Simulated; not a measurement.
# Sc3InN: computed properties

Level of theory: DFT PBE, scalar-relativistic, plane waves, PAW.

Plane waves to 420 eV, a k mesh through Γ of 8×8×8 on the computed 5-atom cell and Gaussian smearing (0.10 eV); no spin polarisation.

The structure is relaxed at this level of theory with its symmetry kept. Whether it is the stable form of this composition wasn't checked.

```cif
data_structure
_symmetry_space_group_name_H-M 'Pm-3m'
_symmetry_Int_Tables_number 221
_cell_length_a 4.4696
_cell_length_b 4.4696
_cell_length_c 4.4696
_cell_angle_alpha 90.000
_cell_angle_beta 90.000
_cell_angle_gamma 90.000
_cell_volume 89.29
loop_
_atom_site_label
_atom_site_type_symbol
_atom_site_symmetry_multiplicity
_atom_site_Wyckoff_symbol
_atom_site_fract_x
_atom_site_fract_y
_atom_site_fract_z
_atom_site_occupancy
Sc1 Sc 3 c 0.50000 0.50000 0.00000 1
In1 In 1 a 0.00000 0.00000 0.00000 1
N1 N 1 b 0.50000 0.50000 0.50000 1
```

| Property | Result |
| --- | --- |
| Space group | Pm-3m (No. 221) |
| Volume per atom | 17.86 Å³ |
| Formation energy from the elements' standard states (uncorrected) | -1.120 eV/atom |
| Kohn–Sham band gap | none (metal) |
| Density of states at the Fermi level | 2.51 states/eV per cell |
| Löwdin character within 0.5 eV of the Fermi level | Sc 3d 94 % |
| Bader charges (e) | Sc (3 in the cell) 1.38, In (1 in the cell) -2.10, N (1 in the cell) -2.03 |

Spin polarisation was left out, and a magnetic state may lie lower.

Run times: 4 timed runs behind this needed 4 to 73 s of wall time each, on one thread of Arm Neoverse V2 (where recorded). For example: PBE single point, 73 s. Launch command of the longest: `dft run input.yaml --threads 1 --pin off --max-ram 2560MiB --backend cpu --events-out ev --progress --plain --runs-dir out`. Some hosts were shared, and the program was a development build.
